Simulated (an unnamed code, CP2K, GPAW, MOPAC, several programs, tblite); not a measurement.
# What each method gives for AlGa3N4 (Pm)

AlGa3N4 (Pm) from a database of computed structures, relaxed with r2SCAN in the unnamed code, was computed with several methods. It is monoclinic, Pm (No. 6); conventional cell a = 5.139 Å, b = 3.163 Å, c = 5.477 Å, β = 90.0°, 11.13 Å³ an atom. Al has 4 N at 1.89–1.90 Å; Ga has 4 N at 1.94–1.95 Å; Ga has 4 N at 1.94–1.96 Å; Ga has 4 N at 1.95–1.96 Å; N has 1 Al at 1.89 Å and 3 Ga at 1.95 Å; N has 2 Al at 1.90 Å and 2 Ga at 1.96 Å; N has 4 Ga at 1.94–1.95 Å; N has 1 Al at 1.90 Å and 3 Ga at 1.94 Å. The values are computed, spin-unpolarised, and not measurements.

```yaml
crystal:
  lattice:
    - [5.13881, 0.00000, 0.00009]
    - [0.00000, 3.16345, 0.00000]
    - [-0.00362, 0.00000, 5.47711]
  atoms:
    - { symbol: Al, position: [0.00055, 0.50000, 0.66729] }
    - { symbol: Ga, position: [0.49918, 0.50000, 0.33505] }
    - { symbol: Ga, position: [0.49923, 0.00000, 0.83147] }
    - { symbol: Ga, position: [0.99990, 0.00000, 0.16620] }
    - { symbol: N, position: [0.11942, 0.50000, 0.34060] }
    - { symbol: N, position: [0.11732, 0.00000, 0.82593] }
    - { symbol: N, position: [0.62026, 0.00000, 0.16619] }
    - { symbol: N, position: [0.63173, 0.50000, 0.66727] }
```

Gaps and times are for a single point on this cell; volume and bulk modulus come from each method's own relaxation or energy curve at fixed shape, which is too stiff where a cell has free coordinates or axes. Times are rough, from shared hosts (Arm Neoverse V2), and each method has its own mesh and cell size. A double dagger marks a value from a curve with shape and coordinates held. PM6 (MOPAC), PM7 (MOPAC), GFN1-xTB (tblite), GFN2-xTB (tblite) treat a cluster of cells at its zone centre, which samples few k points: where these miss a band edge, the gap comes out too large for that reason alone. Gaps from k meshes are read at a limited set of points (mesh, symmetry points, PBE's band edges), so each method's own least gap may be somewhat smaller. xTB and the PM methods were fitted mostly to molecules, and can miss a solid's gap by electronvolts. Minimal bases can be far off for gaps. GLLB-SC's gap includes the derivative discontinuity. d marks a direct gap, i an indirect one (no mark: not told apart), a dash a value that wasn't computed or didn't pass its checks.

```json
{"method": "light PBE (260 eV, its own mesh)", "kind": "light plane-wave", "gap (eV)": "2.09 d", "own volume (Å³/atom)": "–", "bulk modulus (GPa)": "–", "atoms computed": "8", "processor time": "3.5 s"}
{"method": "PM7 (MOPAC)", "kind": "semi-empirical", "gap (eV)": "6.02", "own volume (Å³/atom)": "–", "bulk modulus (GPa)": "–", "atoms computed": "96", "processor time": "–"}
{"method": "PM6 (MOPAC)", "kind": "semi-empirical", "gap (eV)": "5.76", "own volume (Å³/atom)": "–", "bulk modulus (GPa)": "–", "atoms computed": "96", "processor time": "–"}
{"method": "GFN1-xTB (tblite)", "kind": "tight binding", "gap (eV)": "1.30", "own volume (Å³/atom)": "–", "bulk modulus (GPa)": "–", "atoms computed": "96", "processor time": "–"}
{"method": "GFN2-xTB (tblite)", "kind": "tight binding", "gap (eV)": "2.12", "own volume (Å³/atom)": "10.68‡", "bulk modulus (GPa)": "144‡", "atoms computed": "96", "processor time": "–"}
{"method": "PBE/SZV (CP2K)", "kind": "small basis", "gap (eV)": "2.55 d", "own volume (Å³/atom)": "11.98‡", "bulk modulus (GPa)": "169‡", "atoms computed": "8", "processor time": "–"}
{"method": "GLLB-SC (GPAW)", "kind": "model potential", "gap (eV)": "3.47", "own volume (Å³/atom)": "–", "bulk modulus (GPa)": "–", "atoms computed": "8", "processor time": "–"}
{"method": "PBE", "kind": "semilocal", "gap (eV)": "2.43 d", "own volume (Å³/atom)": "11.48", "bulk modulus (GPa)": "178‡", "atoms computed": "8", "processor time": "41 s"}
{"method": "PBE/DZVP (CP2K)", "kind": "small basis", "gap (eV)": "2.43 d", "own volume (Å³/atom)": "11.58‡", "bulk modulus (GPa)": "177‡", "atoms computed": "8", "processor time": "–"}
{"method": "r2SCAN", "kind": "semilocal", "gap (eV)": "2.89 d", "own volume (Å³/atom)": "11.13", "bulk modulus (GPa)": "201‡", "atoms computed": "8", "processor time": "89 s"}
```

Against r2SCAN (2.89 eV) the nearest gap at the points sampled is that of PBE/SZV (CP2K) (-0.34 eV) and the farthest that of PM7 (MOPAC) (+3.14 eV). r2SCAN is only a yardstick of convenience: semilocal gaps usually lie below measured ones, which GLLB-SC and hybrids aim to mend.

Volumes against r2SCAN's: PBE +3.1 %.

The runs are scalar-relativistic, without spin-orbit coupling.
